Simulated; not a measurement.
Crystal: TiO.

```
Ti O
1.0
     3.03100    0.00000    0.00000
    -1.51550    2.62492    0.00000
     0.00000    0.00000    3.23770
Ti O
1 1
Direct
  0.66667 0.33333 0.00000
  0.00000 0.00000 0.50000
```

A run of the program on this cell left the log below. Logs are shortened: lines on timing, memory, paths and dates and some standing lists are left out, and cuts for length are marked.

```text
Warning: RAYON_NUM_THREADS=2 ignored (pool sized by the plan → 2); use --threads N
scf.n_extra_bands = 6 over 9 filled bands (N_el = 18.0): the run solves 15 bands
Engine: dft, x86_64-unknown-linux-gnu
Pseudopotentials: kind: paw
Pseudopotential: Ti, paw, valence charge 12, recommended cutoff 420 eV (normal), Ti.paw
Pseudopotential: O, paw, valence charge 6, recommended cutoff 420 eV (normal), O.paw
Functional definition: PBEsol
  exchange = pbesol_x
  correlation = pbesol_c
Crystal: 2 atoms, lattice volume = 25.760 Å³
Basis set: ecut = 420 eV, 503 PW (Γ), exchange–correlation on 48×48×48 points (8 copies of the dense FFT grid, shifted against one another)
Bands: 15, of which v1, the nominal top of the filled ones, is band 9 counted from 1 (8 counted from 0)
Symmetry: 12 space group operations
Space group: P-6m2 (ITA 187), of the structure as read, at distance tolerance 3.0e-5 Å
k-points: 70 of 800 (time reversal used)
Non-local potential: Ti, projectors of the file, l = 0: 3, l = 1: 2, l = 2: 3, l = 3: 1
Non-local potential: O, projectors of the file, l = 0: 2, l = 1: 2, l = 2: 1
PAW form: soft (Blöchl's): semilocal exchange-correlation on the pseudo side does not see the compensation charge
PAW frozen core: Ti, regenerated for the run's functional, and the local potential with it (the file was generated under x = pbe(κ = 0.804, μ = 0.2195149727645171), c = pbe(β = 0.06672455060314922))
PAW frozen core: O, regenerated for the run's functional, and the local potential with it (the file was generated under x = pbe(κ = 0.804, μ = 0.2195149727645171), c = pbe(β = 0.06672455060314922))
PAW one-centre angular grid: Ti, 590 points (default); XC on 64 Gauss nodes
PAW one-centre angular grid: O, 110 points (default); XC on 64 Gauss nodes
Initial density: superposition of atomic densities (neutral atoms: chi_scale 0, normalization atom), corrected by the library's trained network
Initial wavefunctions: pseudopotential atomic-orbital guess
Functional: x = pbesol(κ = 0.804, μ = 0.12345679012345678), c = pbesol(β = 0.046)
SCF iter   1: F=—  HF=-3036.189792 eV  |F-HF|=—  |Δ(HF+E_count)|=         —  Δρ=1.75e-2  dr2=5.87e-2  ethr=1.77e-3  ⟨swp⟩=4.6  Hψ=4653  notcnv=0
preconditioner: auto → none  [insulator: Δε(μ)=0.244 eV  Ē_g=10.420 eV  σ=0.050 eV  W_gap=0.82  n_scr=8 (ndim 8)  ℏωp=23.1 eV  f_vac=0.000  D(μ)=0.08/eV (n_scr^D=0)  ε∞_Penn≈5.9]
SCF iter   2: F=—  HF=-3036.174202 eV  |F-HF|=—  |Δ(HF+E_count)|=   1.56e-2  Δρ=4.30e-3  dr2=3.28e-3  ethr=3.26e-4  ⟨swp⟩=2.3  Hψ=2095  notcnv=0  defer=18
SCF iter   3: F=—  HF=-3036.173960 eV  |F-HF|=—  |Δ(HF+E_count)|=   2.42e-4  Δρ=1.13e-3  dr2=2.13e-4  ethr=1.82e-5  ⟨swp⟩=1.4  Hψ=1099  notcnv=0  defer=18
SCF iter   4: F=—  HF=-3036.173971 eV  |F-HF|=—  |Δ(HF+E_count)|=   1.16e-5  Δρ=7.25e-5  dr2=9.09e-7  ethr=1.18e-6  ⟨swp⟩=1.2  Hψ=1070  notcnv=0  defer=18
SCF iter   5: F=—  HF=-3036.173968 eV  |F-HF|=—  |Δ(HF+E_count)|=   3.70e-6  Δρ=1.07e-5  dr2=1.56e-8  ethr=5.05e-9  ⟨swp⟩=2.2  Hψ=1376  notcnv=0  defer=18
SCF iter   6: F=-3036.173968 eV  HF=-3036.173968 eV  |F-HF|=3.15e-10  |Δ(HF+E_count)|=   2.60e-9  Δρ=1.97e-6  dr2=4.66e-10  ethr=8.65e-11  ⟨swp⟩=5.3  Hψ=5053  notcnv=0
SCF 1 converged in 6 iterations: F = -3036.173968 eV  dr2 = 4.66e-10
  greatest PAW one-centre occupation: 0.999 electrons in one spin orbital (limit 2), on the Ti atom at site 0 (counted from 0), in its partial waves of l = 0
NSCF: frozen V_eff on 189 k-points
SCF converged after 6 iterations
Free energy (F): -3036.173968 eV
Harris-Foulkes:  -3036.173968 eV  (|F-HF|=3.15e-10)
Internal energy: -3036.172986 eV  (E = F + TS)
E sigma→0 (E₀):  -3036.173477 eV
Entropy (-TS):   -0.000982 eV (-0.491 meV/atom)
Fermi energy:    11.676647 eV
--- Per-component energies (eV) ---
  E_band       = -180.329398
  E_kinetic    = 437.854044
  E_local      = -1106.061913  (includes V_loc(G=0)·N_el)
  E_nonlocal   = 57.264801
  E_hartree    = 423.188081
  E_xc         = -167.194606
  E_vxc        = -211.897468  (∫ρ·V_xc dr)
  E_paw        = -1173.230186  (= ΣΔE_a)
  E_vpaw       = -203.867473  (= ΣTr[D̂ρ^β])
  E_aug_tail   = 0.002430  (compensation charges beyond the density's cutoff)
  E_ewald      = -1508.170309
  E_core_change = 0.174672  (= ΣΔE_core)
  E_smearing   = -0.000982  (= −TS)
  E_closure    = 0.000000  (closes the sum)
  Σ components = -3036.173968   (vs F -3036.173968, Δ=0.00e0)
--- Forces (eV/Å), atoms counted from 1 ---
  atom   1  Ti     0.00000000     0.00000000     0.00000000
  atom   2  O      0.00000000    -0.00000000     0.00000000
  max |Σ_I F_I| component: 1.56e-16 eV/Å
--- Stress (GPa, compression-positive) ---
      -33.745683       0.000000       0.000000
        0.000000     -33.745683       0.000000
        0.000000       0.000000     -53.692778
  P = ⅓ Tr σ = -40.3947 GPa (-403.947 kbar)
--- Band table (eV; the first three rows and the last of 70) ---
  k-point 0: bands = ["-46.0755", "-22.4727", "-22.1428", "-22.1428", "-7.8845", "7.2343", "7.8643", "7.8643", "9.3205", "12.2208", "12.7008", "12.7008", "13.1433", "13.1433", "23.9813"]
  k-point 1: bands = ["-46.0738", "-22.4969", "-22.1413", "-22.1413", "-7.8122", "6.5234", "7.8992", "7.8992", "9.9324", "12.4369", "12.4369", "12.6238", "13.2895", "13.2895", "23.1779"]
  k-point 2: bands = ["-46.0695", "-22.5550", "-22.1374", "-22.1374", "-7.6335", "5.4287", "7.9822", "7.9822", "10.8207", "12.0766", "12.0766", "13.3594", "13.3594", "13.7152", "21.2795"]
  k-point 69: bands = ["-46.0097", "-22.5417", "-22.3981", "-22.3318", "-7.0479", "5.5808", "5.7493", "6.8114", "11.3265", "12.7577", "13.3646", "13.8937", "14.1044", "18.4391", "20.7128"]
```

Problem. Write the input and the command behind it.

Solution. Projected density of states with PBEsol, no spin polarisation. The files as run (others can give the same):

input.yaml
```yaml
crystal:
  lattice:
    - [3.031, 0.0, 0.0]
    - [-1.5155, 2.6249229989, 0.0]
    - [0.0, 0.0, 3.2377]
  atoms:
    - { symbol: Ti, position: [0.6666666667, 0.3333333333, 0.0] }
    - { symbol: O, position: [0.0, 0.0, 0.5] }
hamiltonian:
  xc: pbesol
  pseudopotentials: { kind: paw }
kpoints:
  mp_grid: { grid: [10, 10, 8] }
scf:
  occupations: { method: fermi_dirac, width: 0.05 }
  n_extra_bands: 6
output:
  forces: true
  stress: true
  eigenvalues: true
  dos: { projected: true, de: 0.05, nscf_kmesh: { grid: [15, 15, 12] } }
  write_density: true
  write_potential: true
  elf: true
  volumetric_format: npy
```

Potentials or basis: built-in PAW.
Launch:
```bash
$ dft run input.yaml --threads 2 --pin off --max-ram 5632MiB --backend cpu --events-out ev --progress --plain --runs-dir out
```

Caveat: the pressure on the cell as given is tens of GPa; the pressure holds a Pulay correction of +0.5 GPa for the finite cutoff; semilocal functionals often make such compounds metallic where correlation or magnetic order opens a gap, which also shifts bond lengths; the PAW data sets come from PBE, with cores solved anew for the run's functional, which leaves a small shift of forces and pressure.

Time and hardware: the run behind this (2 atoms in its input) took 2.8 s on 2 threads of AMD EPYC 7R43 (Zen 3), with a peak memory of 0.4 GiB. The host was shared, so the time is rough. The program was a development build.
